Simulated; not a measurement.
**Generalised stacking fault in TiSi**

The calculation used DFT PBEsol, scalar-relativistic, plane waves, PAW. Cutoff 420 eV, Γ-centred 11×8×3 k-points, Gaussian smearing of 0.15 eV. No spin polarisation. Energies are free energies at this smearing, counted from the undisturbed cell; pressure is positive in compression.

The starting cell (relaxed at this level; it needn't be the usual structure):

```
CELL_PARAMETERS angstrom
0.00000 -3.62244 0.00000
0.00000 0.00000 -4.96380
12.90363 0.00000 0.00000
ATOMIC_POSITIONS crystal
Ti 0.75000 0.62941 0.21306
Ti 0.75000 0.62941 0.71306
Ti 0.25000 0.37059 0.03694
Ti 0.25000 0.37059 0.53694
Ti 0.25000 0.12941 0.28694
Ti 0.25000 0.12941 0.78694
Ti 0.75000 0.87059 0.96306
Ti 0.75000 0.87059 0.46306
Si 0.75000 0.14637 0.14706
Si 0.75000 0.14637 0.64706
Si 0.25000 0.85363 0.10294
Si 0.25000 0.85363 0.60294
Si 0.25000 0.64637 0.35294
Si 0.25000 0.64637 0.85294
Si 0.75000 0.35363 0.89706
Si 0.75000 0.35363 0.39706
```

The cut lies on the cell's a–b face, a (1 0 0) plane (indices in the standard cell, whose axes needn't be the Cartesian ones shown) of area 17.98 Å², between layers 0.95 Å apart. Vector c is tilted by f times 1·a − 1·b (length 6.145 Å) with the atoms' Cartesian places fixed: one unrelaxed fault a cell. The cell is metallic on the mesh throughout.

Question: Over the sampled range (0.0000 to 0.3333), is the undisturbed cell the lowest point?

Answer: Yes, every other sampled point lies higher.

The scan:

| f | γ (mJ/m²) |
| --- | --- |
| 0.0000 | 0 |
| 0.0833 | 683 |
| 0.1667 | 2445 |
| 0.3333 | 13082 |

Cost: 4 runs of about 12 core-minutes in all, on AMD EPYC 9R45 (Zen 5) (shared hosts).